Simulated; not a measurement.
**KMnF3: do energies and stresses tell the same story?**

The calculation used an electronic-structure code, DFT PBE+U, scalar-relativistic, plane waves, PAW.

Cutoff 420 eV; k points 6×6×6 on the computed 5-atom cell (Γ-centred); Gaussian smearing, width 0.02 eV; U_eff Mn 3.90 eV on the d shells (Löwdin-orthogonalised atomic orbitals); collinear spin from starting moments 0 4.69 0 0 0 μB.

Relaxed cell: Pm-3m, a = 4.277 Å, b = 4.277 Å, c = 4.277 Å, α = 90.00°, β = 90.00°, γ = 90.00°, 5 atoms in the primitive cell.

Energies at zero smearing and pressures from the stress tensor, at volumes with shape and atoms relaxed:
```tsv
V (Å³/atom)	E − E(first) (meV/atom)	P (GPa)
13.770	0.00	10.25
14.239	-25.20	7.01
14.709	-41.56	4.27
15.178	-50.61	1.97
15.647	-53.51	0.02
16.117	-51.05	-1.63
16.586	-44.20	-3.02
17.212	-29.26	-4.56
```

Question: Check P = −dE/dV between neighbouring volumes, and get the bulk modulus from the pressures alone.

Answer: With 1 eV/Å³ = 160.2 GPa:
```tsv
middle V (Å³/atom)	−ΔE/ΔV (GPa)	mean P (GPa)
14.004	8.602	8.625
14.474	5.582	5.639
14.943	3.088	3.120
15.413	0.990	0.994
15.882	-0.837	-0.805
16.352	-2.341	-2.328
16.899	-3.822	-3.792
```

The two differ by 0.06 GPa at most. The mean of two end pressures misses the average over a step by about ΔV² P″/12, up to 0.05 GPa here; with that taken off 0.02 GPa remains. Around V = 15.647 Å³/atom, the two neighbours give B = −V ΔP/ΔV = 15.647 × 3.60 / 0.939 = 60.0 GPa, against B0 = 59.6 GPa from the Birch–Murnaghan fit of the energies.

The state reached may not be the lowest one. The cell holds one magnetic atom, so it can only be ferromagnetic; an antiferromagnetic order may lie lower.

Only this magnetic start was tried.

Symmetry holds off the tilts and polar distortions that many cubic perovskites undergo.

Time and hardware: 9 of the runs behind this (inputs of 5 atoms) needed 12 to 56 s of wall time each (median 14 s), on one thread (processor not recorded). Among them: PBE+U single point (7 runs), 12 to 15 s each; PBE+U cell relaxation, 56 s. The times give a sense of scale, and aren't a controlled comparison. The program was a development build.
